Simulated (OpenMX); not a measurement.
FeSi2 (Linzhiite):

```
Fe Si
1.0
     2.68400    0.00000    0.00000
     0.00000    2.68400    0.00000
     0.00000    0.00000    5.12800
Fe Si
1 2
Direct
  0.00000 0.00000 0.00000
  0.50000 0.50000 0.73000
  0.50000 0.50000 0.27000
```

Base run:

- Program: OpenMX 3.8.5
- Functional: PBE
- Potentials or basis: OpenMX 2013 PBE set, Fe6.0H-s3p2d2, Si7.0-s2p2d1, grid cutoff 500 Ry
- k mesh: 7 × 7 × 5
- Occupations: fermi-dirac, width 0.05 eV
- Spin: collinear spin, ferromagnetic start
- Starting moments: [3.0, 0.0, 0.0] μB
- Hubbard terms: Fe U = 8 eV

Its results: band gap on the k mesh none (metal or under the smearing width); net moment 2.13 μB per cell; site moments Fe +2.68; Si -0.28 μB; largest force 2.705 eV/Å.

Question: The run is repeated on the same cell with these changes: hubbard terms from Fe U = 8 eV to Fe U = 6 eV. What comes out?

Answer: Band gap on the k mesh none (metal or under the smearing width); net moment 1.99 μB per cell; site moments Fe +2.44; Si -0.23 μB; largest force 2.073 eV/Å.

Caveats: U acts on the first radial function of the shell alone, so its value doesn't carry over to other programs; the basis of atomic orbitals isn't converged, which shifts pressures, moduli and gaps; the U is typed as a test and isn't derived for this compound; forces of over 1 eV/Å show positions far from the minimum, so gaps and moduli don't describe the material at rest.

Of two timed runs behind this (PBE+U single point; inputs of 3 atoms), the shorter needed 4.8 min of wall time and the longer 5.1 min, on one thread of Intel Xeon 6975P-C (Granite Rapids). Launch command: `openmx FeSi2.dat -nt 1 > FeSi2.std`. The hosts were shared with other jobs, which can slow a run.
